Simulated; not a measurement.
**BaSr: strain energy, fitted**

BaSr, Cmmm, a = 4.952 Å, b = 6.876 Å, c = 6.854 Å. The structure is a Materials Project entry; whether it is the stable form wasn't checked. The program: PBE, PAW, 420 eV, Γ-centred 8×6×6 mesh on 4 atoms, Gaussian smearing 0.10 eV; no spin polarisation. Series: equal strain along all axes, cell held, atoms fixed by symmetry; x is the strain in per cent. y is the free energy over the unstrained cell, V0 = 58.342 Å³/atom.

| x (%) | y (meV/atom) |
| --- | --- |
| -3.0 | 15.99 |
| -2.0 | ? |
| -1.0 | 1.76 |
| 0.0 | 0.00 |
| 1.0 | 1.57 |
| 2.0 | 6.29 |
| 3.0 | 13.99 |

Task: Fit y = c2 x² + c3 x³ to the other rows, turn c2 into a modulus, and predict the missing energy.

Result: Least squares on the rows shown. y = 1.6639 x² − 0.037478 x³. In eV per unit strain² c2 is 16.64; the stiffness is B for this strain (E = 9/2 B V0 ε², shape held): 2 × 16.64 × 160.2 / (9 × 58.342) = 10.2 GPa. The unstrained cell keeps some stress along the strain, worth a slope of -0.07 meV/atom per %, which the form leaves out. At x = -2.0 the fit asked for gives 6.96 meV/atom. The run gave 7.03 meV/atom, so the fit is 0.07 meV/atom too low, within twice the rms miss on the fitted rows (0.05 meV/atom).

Time and hardware: 7 of the runs behind this (PBE single point; inputs of 4 atoms) took 17 to 22 s of wall time each (median 20 s), on one thread (processor not recorded). Launch command of the longest: `dft run input.yaml --threads 1 --pin off --max-ram 1331MiB --backend cpu --events-out ev --progress --plain --runs-dir out`. The program was a development build.
